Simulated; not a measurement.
## Single run: PtF4

The command:

```bash
dft run input.yaml --threads 1 --pin off --max-ram 2560MiB --backend cpu --events-out ev --progress --plain --runs-dir out
```

The input file (plane waves):

```yaml
crystal:
  lattice:
    - [0.0, 4.611745, 2.837386]
    - [0.0, -4.611745, 2.837386]
    - [4.763748, 0.0, -2.837386]
  atoms:
    - { symbol: Pt, position: [0.0, 0.0, 0.0] }
    - { symbol: Pt, position: [0.75, 0.25, 0.5] }
    - { symbol: F, position: [0.2787, 0.0055, 0.3182] }
    - { symbol: F, position: [0.6873, 0.9605, 0.6818] }
    - { symbol: F, position: [0.7105, 0.9373, 0.1818] }
    - { symbol: F, position: [0.7555, 0.5287, 0.8182] }
    - { symbol: F, position: [0.7701, 0.4919, 0.326] }
    - { symbol: F, position: [0.1659, 0.4441, 0.674] }
    - { symbol: F, position: [0.1941, 0.4159, 0.174] }
    - { symbol: F, position: [0.2419, 0.0201, 0.826] }
  symmetry: { tolerance: 0.0003 }
kpoints:
  mp_grid: { grid: [6, 6, 6], shift: [0, 0, 0] }
magnetization:
  spin_polarized: false
scf:
  occupations: { method: fermi_dirac, width: 0.005 }
hamiltonian:
  pseudopotentials: { kind: paw }
  xc: pbesol
total_charge: -1
basis:
  ecutwfc: 420
output:
  forces: true
  stress: true
  eigenvalues: true
  write_density: true
  write_potential: true
  elf: true
  volumetric_format: npy
```

Origin of the cell: a database entry, scaled a little.

Output (shortened):

```
Pseudopotentials: kind: paw
Pseudopotential: Pt, paw, valence charge 18, recommended cutoff 420 eV (normal), Pt.paw
Pseudopotential: F, paw, valence charge 7, recommended cutoff 420 eV (normal), F.paw
Functional definition: PBEsol
  exchange = pbesol_x
  correlation = pbesol_c
Crystal: 10 atoms, lattice volume = 124.670 Å³
Basis set: ecut = 420 eV, 2429 PW (Γ), exchange–correlation on 80×80×80 points (8 copies of the dense FFT grid, shifted against one another)
Bands: 57, of which v1, the nominal top of the filled ones, is band 47 counted from 1 (46 counted from 0)
Symmetry: 4 space group operations
Space group: Fdd2 (ITA 43), of the structure as read, at distance tolerance 1.5e-3 Å
k-points: 46 of 216 (time reversal used)
[… 4 lines left out …]
Initial density: superposition of atomic densities (neutral atoms scaled as one to the charged cell's electrons: chi_scale 0, normalization atom), corrected by the library's trained network
Functional: x = pbesol(κ = 0.804, μ = 0.123457), c = pbesol(β = 0.046)
SCF iter   1: F=—  HF=-31154.043452 eV  Δρ=4.71e-2  dr2=1.32e0  defer=12
SCF iter   2: F=—  HF=-31153.835566 eV  Δρ=3.21e-2  dr2=6.51e-1  defer=251
SCF iter   3: F=—  HF=-31153.603872 eV  Δρ=6.95e-3  dr2=4.71e-2  defer=251
SCF iter   4: F=—  HF=-31153.599595 eV  Δρ=4.65e-3  dr2=1.89e-2  defer=251
SCF iter   5: F=—  HF=-31153.598664 eV  Δρ=2.74e-3  dr2=9.22e-3  defer=251
SCF iter   6: F=—  HF=-31153.596961 eV  Δρ=1.13e-3  dr2=1.23e-3  defer=251
SCF iter   7: F=—  HF=-31153.596816 eV  Δρ=4.79e-4  dr2=2.23e-4  defer=251
SCF iter   8: F=—  HF=-31153.596798 eV  Δρ=1.92e-4  dr2=3.13e-5  defer=251
SCF iter   9: F=—  HF=-31153.596804 eV  Δρ=6.80e-5  dr2=4.81e-6  defer=251
SCF iter  10: F=—  HF=-31153.596804 eV  Δρ=1.95e-5  dr2=2.91e-7  defer=251
SCF iter  11: F=-31153.596804 eV  HF=-31153.596804 eV  Δρ=6.33e-6  dr2=2.79e-8
SCF 1 converged in 11 iterations: F = -31153.596804 eV  dr2 = 2.79e-8
SCF converged after 11 iterations
Free energy (F): -31153.596804 eV
Harris-Foulkes:  -31153.596804 eV  (|F-HF|=1.86e-8)
Internal energy: -31153.596188 eV  (E = F + TS)
E sigma→0 (E₀):  -31153.596496 eV
Entropy (-TS):   -0.000616 eV (-0.062 meV/atom)
Fermi energy:    7.759905 eV
--- Per-component energies (eV) ---
  E_band       = -1103.048583
  E_kinetic    = 2936.150005
  E_local      = -10359.510485  (includes V_loc(G=0)·N_el)
  E_nonlocal   = 1007.258017
  E_hartree    = 3920.137933
  E_xc         = -1150.787958
  E_vxc        = -1417.389324  (∫ρ·V_xc dr)
  E_paw        = -20184.324167  (= ΣΔE_a)
  E_vpaw       = -1109.840521  (= ΣTr[D̂ρ^β])
  E_aug_tail   = 0.016726  (compensation charges beyond the density's cutoff)
  E_ewald      = -7323.449762
  E_core_change = 0.913503  (= ΣΔE_core)
  E_smearing   = -0.000616  (= −TS)
  E_deformation_potential = -12.799219  (in the stress; not in F)
  Σ components = -31153.596804   (vs F -31153.596804, Δ=0.00e0)
--- Forces (eV/Å), atoms counted from 1 ---
  atom   1  Pt     0.000000    -0.000000    -5.400012
  atom   2  Pt     0.000000     0.000000    -5.400012
  atom   3  F      0.976633     0.805019     0.222267
  atom   4  F     -0.976633    -0.805019     0.222267
  atom   5  F     -0.976633     0.805019     0.222267
  atom   6  F      0.976633    -0.805019     0.222267
  atom   7  F     -1.473098    -1.861478     2.477782
  atom   8  F      1.473098     1.861478     2.477782
  atom   9  F      1.473098    -1.861478     2.477782
  atom  10  F     -1.473098     1.861478     2.477782
  max |Σ_I F_I| component: 1.70e-4 eV/Å
--- Stress (GPa, compression-positive) ---
       18.785069       0.000000       0.000000
        0.000000      19.643887       0.000000
        0.000000       0.000000      17.603811
  P = ⅓ Tr σ = 18.6776 GPa (186.776 kbar)
```

Caveats: charged cell with a uniform background, whose pressure depends on convention; no moments, though an odd count or open d shells may carry them; no spin-orbit coupling, though heavy elements are present.

It ran for 50 s on 1 thread of Arm Neoverse V1, with other jobs on the host, peak memory 0.48 GiB, from the program's own first density.
